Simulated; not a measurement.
A series in volume scale on TaRu

Periodic Kohn-Sham DFT of a crystal at fixed atoms, scaled to volume_scale times the given cell; pressure positive in compression, energy less spherical unpolarised free atoms, largest_vzz the field gradient of largest size among the nuclei. The results are calculated, by an electronic-structure code.

The cell before it is scaled or strained (space group P4/mmm, No. 123):
```
cell vectors (Å)
   3.0530     0.0000     0.0000
   0.0000     3.0530     0.0000
   0.0000     0.0000     3.3890
atoms (fractions of the cell vectors)
Ta  0.50000  0.50000  0.50000
Ru  0.00000  0.00000  0.00000
```

Settings of every row: method all-electron LAPW; functional PBE; relativity scalar; k mesh 13x13x12; filling fermi-dirac; smearing width 0.08 eV; basis error target 0.25 meV/atom; nucleus gaussian.

Atom start moment: 0 on all atoms.

Limits: no spin-orbit coupling on heavy atoms.

| row | volume scale | V (Å³/atom) | energy less free atoms (eV/atom) | pressure (GPa) |
| --- | --- | --- | --- | --- |
| 1 | 0.9405 | 14.854 | ? | ? |
| 2 | 0.98 | 15.478 | -9.7894 | 8.939 |
| 3 | 1 | 15.794 | -9.8014 | 3.352 |
| 4 | 1.02 | 16.11 | -9.803 | -1.684 |
| 5 | 1.06 | 16.742 | -9.7787 | -10.308 |

Question: what energy less free atoms and pressure should row 1 give?

Worked fit of energy less free atoms. Take u = (V_r/V)^(2/3) − 1 with V_r = 15.952 Å³ an atom, which is twice the finite (Eulerian) strain; such expansions in the strain, on which the Birch-Murnaghan equation of state is built, carry the rest volume and the bulk modulus. The shown rows have u = 0.02031, 0.00666, -0.00655, -0.03171. Least squares give energy less free atoms = −9.80344 + 0.1169 × u + 28.292 × u² eV/atom; a straight line predicts inner rows, each left out in turn, worse (root mean square 0.012 against 1.6e-05 eV/atom). All shown rows lie on it to the printed digit. Its lowest point lies at u = -0.0021, or V = 16 Å³ an atom, and the curvature there gives the bulk modulus at fixed shape and fractions, B = (4/9)(1 + u)² E″(u)/V = 251 GPa. Letting shape and atoms relax would as a rule lower it, by much in layered, chain or molecular crystals. The withheld row has u = 0.04869, so the fit gives −9.80344 + 0.1169 × (0.04869) + 28.292 × (0.04869)² = -9.7307 eV/atom.

The calculation gave -9.7304 eV/atom. The fit lies 0.0003 eV/atom (0.41 % of the column's range) below it; its largest miss of a shown row is 0.0000 eV/atom. This row lies beyond the range of the fit.

Worked fit of pressure. Take u = (V_r/V)^(2/3) − 1 with V_r = 15.952 Å³ an atom, which is twice the finite (Eulerian) strain; such expansions in the strain, on which the Birch-Murnaghan equation of state is built, carry the rest volume and the bulk modulus. The shown rows have u = 0.02031, 0.00666, -0.00655, -0.03171. Least squares give pressure = 0.769 + 381.553 × u + 1016.87 × u² GPa; a straight line predicts inner rows, each left out in turn, worse (root mean square 0.43 against 0.0066 GPa). The rows lie off it by 0.001, -0.003, 0.003, 0.000. The pressure vanishes at u = -0.0020, or V = 16 Å³ an atom, and there the bulk modulus at fixed shape and fractions is B = −V dP/dV = (2/3)(1 + u) dP/du = 251 GPa. Letting shape and atoms relax would as a rule lower it, by much in layered, chain or molecular crystals. The withheld row has u = 0.04869, so the fit gives 0.769 + 381.553 × (0.04869) + 1016.87 × (0.04869)² = 21.758 GPa.

The calculation gave 21.83 GPa. The fit lies 0.072 GPa (0.22 % of the column's range) below it; its largest miss of a shown row is 0.003 GPa. This row lies beyond the range of the fit.

Timing: 5 timed runs behind this (inputs of 2 atoms) needed 1.8 to 2.1 min of wall time each (median 1.8 min), on one thread (processor not recorded). The program was a development build.
